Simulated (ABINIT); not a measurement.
YbI2, 3 atoms in the cell. It takes space group P-3m1 (No. 164, trigonal). The conventional cell has a = 4.496 Å, b = 4.496 Å, c = 7.697 Å, α = 90.00°, β = 90.00°, γ = 120.00°. Yb (site symmetry -3m) is surrounded by 6 I at 3.15 Å. Around I (site symmetry 3m) lie 3 Yb at 3.15 Å. The cell comes from a database or a generator and needn't be the stable form of this composition.

* Program: ABINIT 10.8.3 (patched build)
* Task: Hubbard U by linear response
* Functional: LDA
* Potentials or basis: JTH PAW LDA v2.0
* Cutoff: 408 eV
* k mesh: 4 × 4 × 2
* Occupations: fermi-dirac, width 0.05 eV
* Spin: collinear spin, ferromagnetic start
* Starting moments: [1.0, 0.0, 0.0] μB
* Hubbard terms: Yb f U = 0 eV
* Double counting (usepawu): 1
* Occupation projector (dmatpuopt): 2
* Perturbed atom: 1
* Perturbed element: Yb
* Parameter computed: U
* Potential shifts (eV): [-0.15, -0.05, 0.05, 0.15]
* Fine-grid cutoff: 816.342 eV

Potentials or basis: JTH PAW LDA v2.0.

The run is started by

```console
$ abinit gs.abi > log 2>&1
$ ln -s gso_WFK runi_DS1_WFK
$ ln -s gso_WFK runi_DS2_WFK
$ ln -s gso_WFK runi_DS3_WFK
$ ln -s gso_WFK runi_DS4_WFK
$ abinit run.abi > log 2>&1
$ lruj runo_DS1_LRUJ.nc runo_DS2_LRUJ.nc runo_DS3_LRUJ.nc runo_DS4_LRUJ.nc > lruj.log 2>&1
```

Hardware: 1 thread of Arm Neoverse V1, with other jobs on the host.

Question: How long does it take, and how much memory?

Answer: Run time: 15 min on 1 thread of Arm Neoverse V1 (shared host), peak memory 0.19 GiB. Counts: scf iterations 137, mpi ranks 1, k points 20, bands 27, plane waves 2537.
